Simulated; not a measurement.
Runs of the program on Ga2AsP. It takes space group R3m (No. 160, trigonal). The conventional cell has a = 3.930 Å, b = 3.930 Å, c = 19.252 Å, α = 90.00°, β = 90.00°, γ = 120.00°. Around As (site symmetry 3m) lie 4 Ga at 2.42 to 2.45 Å. Around Ga (site symmetry 3m) lie 1 P at 2.36 Å and 3 As at 2.42 Å. Ga (site symmetry 3m) has 3 P at 2.39 Å and 1 As at 2.45 Å as nearest neighbours. P (site symmetry 3m) has 4 Ga at 2.36 to 2.39 Å as nearest neighbours. The cell comes from a database or a generator and needn't be the stable form of this composition.

```csv
task,level,k mesh,cutoff (eV),smearing,points for each segment of the path,gap on the mesh (eV),pressure (GPa),V0 of scaled cells (Å³/atom),B0 (GPa),largest force (eV/Å)
band structure,HSE06,6 × 6 × 6,420,fermi-dirac 0.05 eV,4,1.86,-,-,-,0.03
band structure,LDA,8 × 8 × 8,420,fermi-dirac 0.05 eV,14,(b),-2.5,-,-,0.01
equation of state,PBEsol,8 × 8 × 8,420,fermi-dirac 0.05 eV,-,-,-,21.35,77,-
band structure,PBE0,6 × 6 × 6,420,fermi-dirac 0.05 eV,4,2.48,-,-,-,0.03
band structure,r2SCAN,8 × 8 × 8,500,fermi-dirac 0.05 eV,14,1.46,0.0,-,-,0.02
equation of state,r2SCAN,8 × 8 × 8,500,fermi-dirac 0.05 eV,-,-,-,21.47,(a),-
single point,PBEsol,8 × 8 × 8,420,gaussian 0.1 eV,-,0.93,-0.4,-,-,0.02
equation of state,LDA,8 × 8 × 8,420,fermi-dirac 0.05 eV,-,-,-,20.76,(c),-
```

Alike in all rows: potentials or basis built-in PAW; no spin polarisation; cell as given.

Question: Estimate the missing entries.

Answer: (a) 80; (b) 0.80; (c) 82.

Caveats: the PAW data sets come from PBE, with cores solved anew for the run's functional, which leaves a small shift of forces and pressure; the cell was scaled at fixed shape and fractional positions, which overstates the stiffness of a crystal with free parameters, most of all of layers and chains (some runs).

A k mesh can miss the band edges, and the runs leave out spin-orbit coupling on As, Ga.

Not every run made on this cell is shown here.

Cost: 8 timed runs behind this (inputs of 4 atoms) needed 3.6 s to 3.7 min of wall time each (median 69 s), on 1 to 2 threads of various AMD EPYC and Intel Xeon processors, plus one NVIDIA H100 GPU for 2 of the runs. Of these: PBEsol single point, 3.6 s on 2 threads; LDA band structure, 28 s on one thread; LDA equation of state, 66 s on one thread; PBEsol equation of state, 72 s on one thread; HSE06 band structure, 3.1 min on one NVIDIA H100 GPU, with 2 threads; PBE0 band structure, 3.7 min on one NVIDIA H100 GPU, with 2 threads. Each time covers all that its run computed. The hosts were shared with other jobs. The program was a development build.
